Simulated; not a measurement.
Cu:

```
CELL_PARAMETERS angstrom
0.00000 1.80750 1.80750
1.80750 0.00000 1.80750
1.80750 1.80750 0.00000
ATOMIC_POSITIONS crystal
Cu 0.00000 0.00000 0.00000
```

Program: an electronic-structure code. Alike in all runs: task band structure; potentials or basis all-electron LAPW, scalar-relativistic; no spin polarisation; cell as given; k mesh 13 × 13 × 13; cutoff (eV) 295; smearing fermi-dirac 0.05 eV; basis error allowed 0.001 eV/atom.

Q: Order these runs on this cell by their pressure, lowest first.
A. level r2SCAN
B. level PBEsol
C. level LDA

A: C (-12.7 GPa), B (-6.6 GPa), A (-5.0 GPa).

Runs at the PBE level aren't shown here.

Run times: 3 timed runs behind this took 4.5 to 5.9 s of wall time each, on one thread of Intel Xeon 6975P-C (Granite Rapids). The hosts were shared, and the program was a development build.
